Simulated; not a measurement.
## MnIr: single point with PBEsol

MnIr:

```
CELL_PARAMETERS angstrom
2.72590 0.00000 0.00000
0.00000 2.72590 0.00000
0.00000 0.00000 3.64300
ATOMIC_POSITIONS crystal
Ir 0.00000 0.00000 0.00000
Mn 0.50000 0.50000 0.50000
```

```
Program             : unnamed code
Task                : single point
Functional          : PBEsol
Potentials or basis : all-electron LAPW, scalar-relativistic
Cutoff              : 280 eV (chosen from the basis error)
Basis error allowed : 0.001 eV/atom
k mesh              : 7 × 7 × 6
Occupations         : fermi-dirac, width 0.05 eV
Spin                : no spin polarisation
```

The pressure is -26.6 GPa. The band gap on the k mesh is none (metal or under the smearing width).

Stress tensor (GPa, compression positive):
```
-29.81   0.00   0.00
  0.00 -29.81   0.00
  0.00   0.00 -20.11
```

Levels at points of the mesh, in eV from the Fermi level:
| k point | band 25 | band 26 | band 27 | band 28 | band 29 | band 30 | band 31 | band 32 |
| --- | --- | --- | --- | --- | --- | --- | --- | --- |
| (0.00, 0.00, 0.00) | -2.33 | -1.28 | -0.49 | 0.19 | 1.21 | 1.60 | 1.60 | 3.16 |
| (0.00, 0.00, -0.50) | -1.85 | -1.36 | -1.36 | -0.58 | -0.33 | -0.33 | 0.18 | 0.46 |

Wall time 8 s on 2 threads of Arm Neoverse V2 (shared host), peak memory 0.34 GiB.

Caveat: the k mesh is thin for a metal, which can move the energy by tens of meV per atom. Spin polarisation is off, so any magnetic state and its effect on volume and gap are missing.
